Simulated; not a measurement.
I need a reaction energy of BaIrO3 from BaO and IrO2. Use the program, Python API. Level of theory (first run): PBEsol, PAW, cutoff 460 eV, Gaussian smearing of 0.05 eV, collinear spin.

`reaction_bairo3.py`
```python
from collections import Counter
from dataclasses import dataclass
import warnings

import dft as az
import numpy as np
from pymatgen.analysis.reaction_calculator import ComputedReaction
from pymatgen.entries.computed_entries import ComputedEntry


@dataclass(frozen=True)
class Settings:
    xc: str = 'pbesol'
    cutoff: int = 460
    kspacing: float = 0.15
    smearing: str = 'gaussian'
    width_ev: float = 0.05


settings = Settings()

PHASES = {
    'BaIrO3 Pm-3m': (
        [(4.1009, 0.0, 0.0), (0.0, 4.1009, 0.0), (0.0, 0.0, 4.1009)],
        [
            ('Ba', (0.5, 0.5, 0.5)),
            ('Ir', (0.0, 0.0, 0.0)),
            ('O', (0.5, 0.0, 0.0)),
            ('O', (0.0, 0.5, 0.0)),
            ('O', (0.0, 0.0, 0.5)),
        ],
    ),
    'BaO Fm-3m': (
        [(0.0, 2.75, 2.75), (2.75, 0.0, 2.75), (2.75, 2.75, 0.0)],
        [
            ('Ba', (0.0, 0.0, 0.0)),
            ('O', (0.5, 0.5, 0.5)),
        ],
    ),
    'IrO2 P4_2/mnm': (
        [(4.5051, 0.0, 0.0), (0.0, 4.5051, 0.0), (0.0, 0.0, 3.1586)],
        [
            ('Ir', (0.0, 0.0, 0.0)),
            ('Ir', (0.5, 0.5, 0.5)),
            ('O', (0.3077, 0.3077, 0.0)),
            ('O', (0.1923, 0.8077, 0.5)),
            ('O', (0.6923, 0.6923, 0.0)),
            ('O', (0.8077, 0.1923, 0.5)),
        ],
    ),
}
MOMENTS = {'Ir': 0.5}  # parallel starting moments in muB


def build(vectors, sites):
    crystal = az.Crystal(lattice=az.Lattice.of(vectors))
    for symbol, position in sites:
        crystal = crystal.atom(symbol, position)
    return crystal

POLARISED = {'BaIrO3 Pm-3m', 'IrO2 P4_2/mnm'}


def compute(name, crystal):
    calc = (
        crystal.calculation()
        .functional(settings.xc)
        .basis(settings.cutoff)
        .kpoints(spacing=settings.kspacing)
        .occupations(settings.smearing, width=settings.width_ev)
        .stress()
    )
    if name in POLARISED:
        calc = calc.spin('collinear')
    calc = calc.relax(force_tolerance=0.03, cell=True)
    return calc.run()


def counts(outcome):
    return Counter(site.symbol for site in outcome.lattice.sites)


def volume_per_atom(outcome):
    return abs(np.linalg.det(outcome.lattice.cell_ang)) / len(outcome.lattice.sites)


def main() -> None:
    warnings.simplefilter('ignore', az.DeckWarning)

    phases = {name: build(*cell) for name, cell in PHASES.items()}
    for name in ['BaIrO3 Pm-3m', 'IrO2 P4_2/mnm']:
        phases[name] = phases[name].moments({e: m for e, m in MOMENTS.items() if e in phases[name].species()})

    done = {name: compute(name, crystal) for name, crystal in phases.items()}

    entry = {name: ComputedEntry(dict(counts(o)), o.report['energy_sigma0_ev']) for name, o in done.items()}
    reaction = ComputedReaction([entry['BaO Fm-3m'], entry['IrO2 P4_2/mnm']], [entry['BaIrO3 Pm-3m']])
    reaction.normalize_to(entry['BaIrO3 Pm-3m'].composition.reduced_composition)
    print(reaction)
    print('energy per formula unit of the product:', round(reaction.calculated_reaction_energy, 4), 'eV')
    for name, o in done.items():
        print(f'  {name:18s} {volume_per_atom(o):7.3f} A^3/atom')


if __name__ == '__main__':
    main()
```

Running `python reaction_bairo3.py` prints:
```text
RunWarning: the starting moments were not kept: the SCF closed with an absolute magnetisation of 6.9e-6 μB, where they sum to 0.5 μB in size (1 site). That is at most 0.1 of that sum. Measured as [...]
BaO + IrO2 -> BaIrO3
energy per formula unit of the product: -0.1049 eV
  BaIrO3 Pm-3m        12.824 A^3/atom
  BaO Fm-3m           20.686 A^3/atom
  IrO2 P4_2/mnm       10.510 A^3/atom
```
(Warnings from the package without file and line, shortened, repeats left out.)

What to keep in mind:
- The SCF didn't keep the moments it started from (some shrank, vanished or turned); what is printed is the state reached.
- Spin-orbit coupling, which matters for elements this heavy, is left out.
- The cells come from databases of deposited and of computed structures, and not all need be stable phases.
- The reactants and the product are the structures named, not necessarily the lowest of each compound, so sign and change of volume hang on that choice. Magnetic phases start from parallel moments and may not end in their lowest magnetic state. A semilocal functional's error on such energies is often 0.05 to 0.1 eV an atom, and 0.1 to 0.3 eV against gases such as O2 or F2.
- The script silences the warnings on its input, which a real study should read.
- Run time: 5.1 min on 1 thread of Arm Neoverse V2, with other jobs on the host, peak memory 1 GiB.
